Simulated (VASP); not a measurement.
CaNi2:

```
Ni Ca
1.0
     0.00000    3.56266    3.56266
     3.56266    0.00000    3.56266
     3.56266    3.56266    0.00000
Ni Ca
4 2
Direct
  0.12500 0.12500 0.62500
  0.12500 0.62500 0.12500
  0.62500 0.12500 0.12500
  0.12500 0.12500 0.12500
  0.75000 0.75000 0.75000
  0.50000 0.50000 0.50000
```

The cell is a database's computed one.

```yaml
Program: VASP 6.6.1
Task: relaxation of cell and atoms
Functional: BLYP
Dispersion: D3
Potentials_or_basis: VASP PAW PBE potentials, release 64 (Ni, Ca_sv)
Cutoff: 600 eV
k_mesh: 7 × 7 × 7
Occupations: fermi-dirac, width 0.05 eV
Spin: collinear spin, ferromagnetic start
Starting_moments: "[1.0, 1.0, 1.0, 1.0, 0.0, 0.0] μB"
```

At the start: pressure -3.5 GPa; volume 15.07 Å³/atom.

Q: Where does the relaxation end?

A: Over 3 steps the energy falls by 5.6 meV/atom and the volume is 14.57 Å³/atom (-3.3 %); space group Fd-3m (No. 227, to 0.05 Å); moment 0.00 μB per cell.

Step by step:
| step | energy change (eV) | largest force (eV/Å) | pressure (GPa) | volume (Å³) |
| --- | --- | --- | --- | --- |
| 1 | 0.0000 | 0.0000 | -3.55 | 90.44 |
| 2 | -0.0274 | 0.0000 | 1.57 | 86.14 |
| 3 | -0.0336 | 0.0000 | -0.07 | 87.42 |

Final structure:
```
Ni Ca
1.0
     0.00000    3.52263    3.52263
     3.52263    0.00000    3.52263
     3.52263    3.52263    0.00000
Ni Ca
4 2
Direct
  0.12500 0.12500 0.62500
  0.12500 0.62500 0.12500
  0.62500 0.12500 0.12500
  0.12500 0.12500 0.12500
  0.75000 0.75000 0.75000
  0.50000 0.50000 0.50000
```

Caveat: the PAW data sets were made with another functional, which shifts forces and pressure a little; pairwise dispersion overbinds metals, which lowers pressure and volume.

Run time: the BLYP+D3 cell relaxation behind this (6 atoms in its input) took 8.2 min on one MPI rank of Intel Xeon Platinum 8559C (Emerald Rapids). Launch command: `mpirun -np 1 vasp_std > vasp.out`. The host was shared with other jobs.
